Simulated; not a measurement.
Here is a calculation.

The input input.yaml:

```yaml
crystal:
  lattice:
    - [3.3717, 0.0, 0.0]
    - [-1.68585, 2.9199778539, 0.0]
    - [0.0, 0.0, 5.3855]
  atoms:
    - { symbol: Mn, position: [0.6666666667, 0.3333333333, 0.51096] }
    - { symbol: Mn, position: [0.3333333333, 0.6666666667, 0.01096] }
    - { symbol: O, position: [0.6666666667, 0.3333333333, 0.87547] }
    - { symbol: O, position: [0.3333333333, 0.6666666667, 0.37547] }
hamiltonian:
  xc: pbesol
  pseudopotentials: { kind: paw }
kpoints:
  mp_grid: { grid: [9, 9, 5] }
scf:
  occupations: { method: fermi_dirac, width: 0.05 }
output:
  forces: true
  stress: true
  eigenvalues: true
```

Potentials or basis: built-in PAW.

Command:

```console
$ dft run input.yaml --threads 2 --pin off --max-ram 5632MiB --backend cpu --events-out ev --progress --plain --runs-dir out
```

(1) Predict the largest force.

(2) Estimate the pressure.

(3) What does it give for the band gap on the k mesh?

## Answers

(1) 0.235 eV/Å.

(2) -35.1 GPa.

(3) none (metal or under the smearing width).

Caveat: the pressure on the cell as given is tens of GPa; the pressure holds a Pulay correction of +0.5 GPa for the finite cutoff; the run has no spin polarisation; semilocal functionals often make such compounds metallic where correlation or magnetic order opens a gap, which also shifts bond lengths; the PAW data sets come from PBE, with cores solved anew for the run's functional, which leaves a small shift of forces and pressure.

The PBEsol single point behind this (4 atoms in its input) needed 0.73 s of wall time on 2 threads of AMD EPYC 9R45 (Zen 5), with a peak memory of 0.42 GiB. The host was shared, and the program was a development build.
